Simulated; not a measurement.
A run of the program is set up as follows.

File input.yaml:

```yaml
crystal:
  lattice:
    - [2.93, 0.0, 0.0]
    - [-1.465, 2.5374544331, 0.0]
    - [0.0, 0.0, 4.79]
  atoms:
    - { symbol: Ag, position: [0.6666666667, 0.3333333333, 0.75] }
    - { symbol: Ag, position: [0.3333333333, 0.6666666667, 0.25] }
kpoints:
  mp_grid: { grid: [10, 10, 6] }
scf:
  occupations: { method: fermi_dirac, width: 0.05 }
hamiltonian:
  xc: pbesol
  pseudopotentials: { kind: all_electron, lapw: { basis_error: 0.001 } }
output:
  forces: true
  stress: true
relax:
  f_tol: 0.02
  max_steps: 60
  cell: { p_target: 20 }
```

Potentials or basis: all-electron LAPW, scalar-relativistic.

Run with:

```sh
$ dft run input.yaml --threads 1 --pin off --max-ram 3072MiB --backend cpu --events-out ev --progress --plain --runs-dir out
```

Problem. What does it give for the relaxed cell?

Solution. a = 2.760 Å, b = 2.760 Å, c = 4.491 Å, α = 90.00°, β = 90.00°, γ = 120.00°.

Problem. Estimate the relaxed volume.

Solution. 14.81 Å³/atom.

Problem. Predict the space group after relaxing (to 0.05 Å).

Solution. P6_3/mmc (No. 194).

Final structure:
```
Ag
1.0
     2.75956    0.00000    0.00000
    -1.37978    2.38985    0.00000
     0.00000    0.00000    4.49107
Ag
2
Direct
  0.66667 0.33333 0.75000
  0.33333 0.66667 0.25000
```

Caveat: the volume moved by over 15 %.

The PBEsol cell relaxation behind this (2 atoms in its input) took 73 s of wall time on one thread of Intel Xeon at 2.5 GHz (Skylake/Cascade Lake), with a peak memory of 0.37 GiB. The host was shared, so the time is rough. The program was a development build.
